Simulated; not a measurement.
# Calculated electric field gradients for Sr₃ScB₃O₉

The cell is a structure deposited in the COD, ions relaxed with PBE at fixed cell.

Space group R-3:H (No. 148); a = 12.1350, c = 9.1840 Å, γ = 120.00°.

| site | Wyckoff | site symmetry | x | y | z |
| --- | --- | --- | --- | --- | --- |
| Sr | 18f | 1 | 0.7070 | 0.8038 | 0.6419 |
| Sc7 | 3b | -3. | 0.0000 | 0.0000 | 0.5000 |
| Sc8 | 3a | -3. | 0.0000 | 0.0000 | 0.0000 |
| B | 18f | 1 | 0.1936 | 0.1370 | 0.7667 |
| O15 | 18f | 1 | 0.4889 | 0.7009 | 0.5277 |
| O21 | 18f | 1 | 0.6718 | 0.5984 | 0.5189 |
| O27 | 18f | 1 | 0.0528 | 0.1652 | 0.3807 |

One atom of each set is listed; the run and its k-mesh use a cell of 32 atoms with edges of 7.65, 7.65, 7.65 Å.

The numbers come from a DFT calculation (PBE, plane waves and PAW, scalar-relativistic, 420 eV cutoff, Γ-centred 3×3×3 k-points, Fermi–Dirac smearing 0.02 eV).

V_zz is the principal component of the electric field gradient with the largest magnitude, η = (V_xx − V_yy)/V_zz and C_Q = eQV_zz/h.

⁸⁷Sr: I = 9/2, Q = 305.0 mb; ⁴⁵Sc: I = 7/2, Q = -220.0 mb; ¹⁰B: I = 3, Q = 84.59 mb; ¹⁷O: I = 5/2, Q = -25.58 mb. Nuclear quadrupole moments: year-2017 set (Pyykkö).

| site | atoms | first shell | V_zz (10²¹ V/m²) | η | C_Q (MHz) |
| --- | --- | --- | --- | --- | --- |
| Sr | 6 | 9 O at 2.50–2.85 Å | -4.41 | 0.51 | -32.5 |
| Sc7 | 1 | 6 O at 2.08 Å | 1.33 | 0.00 | -7.10 |
| Sc8 | 1 | 6 O at 2.14 Å | -1.09 | 0.00 | 5.78 |
| B | 6 | 3 O at 1.37–1.39 Å | 2.56 | 0.17 | 5.23 |
| O15 | 6 | 1 B at 1.39 Å, 1 Sc at 2.14 Å, angle 114°; also 2 Sr at 2.52–2.76 Å | -5.83 | 0.76 | 3.61 |
| O21 | 6 | 1 B at 1.37 Å; also 4 Sr at 2.50–2.85 Å | -6.20 | 0.45 | 3.83 |
| O27 | 6 | 1 B at 1.39 Å, 1 Sc at 2.08 Å, angle 135°; also 3 Sr at 2.71–2.76 Å | -5.58 | 0.80 | 3.45 |

An axis of threefold or higher order runs through Sc7 and Sc8, so V_zz lies along it and η is zero. At B V_zz stands upright on the plane through its three neighbours (within 1°).

Without spin–orbit coupling (the program notes it for Sr) the gradients can shift by some per cent, and by up to a factor of two, as the program warns.

The relaxation (6 steps) took 41 s of wall time (2.6 min of CPU time) and 1.6 GiB at its peak, on 4 threads of Arm Neoverse V1 (aarch64; 8 cores open to the job, memory cap 8.0 GiB, no GPU), a shared host with a load of 0.2 a core.
